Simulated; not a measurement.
BiTeBr:

```xyz
3
Lattice="4.3096 0.0000 0.0000 -2.1548 3.7322 0.0000 0.0000 0.0000 6.8078" Properties=species:S:1:pos:R:3 pbc="T T T"
Bi    0.0000    0.0000    0.0419
Te    0.0000    2.4882    1.7764
Br    2.1548    1.2441    4.9896
```

The cell is a database's computed one.

* Program: an electronic-structure code
* Task: relaxation of cell and atoms
* Functional: PBEsol
* Potentials or basis: all-electron LAPW, scalar-relativistic
* Basis error allowed: 0.002 eV/atom
* k mesh: 7 × 7 × 4
* Occupations: fermi-dirac, width 0.05 eV
* Spin: no spin polarisation

At the start: volume 36.50 Å³/atom.

**Question.** Where does the relaxation end?

**Answer.** Over 5 steps the energy falls by 5.2 meV/atom and the volume is 34.37 Å³/atom (-5.8 %); space group P3m1 (No. 156, to 0.05 Å).

The path:
| step | energy change (eV) | largest force (eV/Å) | volume (Å³) |
| --- | --- | --- | --- |
| 1 | 0.0000 | 0.1111 | 109.50 |
| 2 | -0.0133 | 0.0449 | 104.76 |
| 3 | -0.0146 | 0.0344 | 104.05 |
| 4 | -0.0156 | 0.0175 | 103.11 |
| 5 | -0.0157 | 0.0176 | 103.11 |

Final structure:
```yaml
crystal:
  lattice:
    - [4.26290, 0.00000, 0.00000]
    - [-2.13145, 3.69178, 0.00000]
    - [0.00000, 0.00000, 6.55208]
  atoms:
    - { symbol: Bi, position: [0.00000, 0.00000, 0.00560] }
    - { symbol: Te, position: [0.33333, 0.66667, 0.27129] }
    - { symbol: Br, position: [0.66667, 0.33333, 0.72311] }
```

Caveat: this functional lacks dispersion, which binds the layers, so the pressure and a relaxed spacing across them are unreliable.

The PBEsol cell relaxation behind this (3 atoms in its input) took 75 s of wall time on 2 threads of AMD EPYC 7R43 (Zen 3), with a peak memory of 0.48 GiB. Command: `dft run input.yaml --threads 2 --pin off --max-ram 8192MiB --backend cpu --events-out ev --progress --plain --runs-dir out`. The host was shared, so the time is rough. The program was a development build.
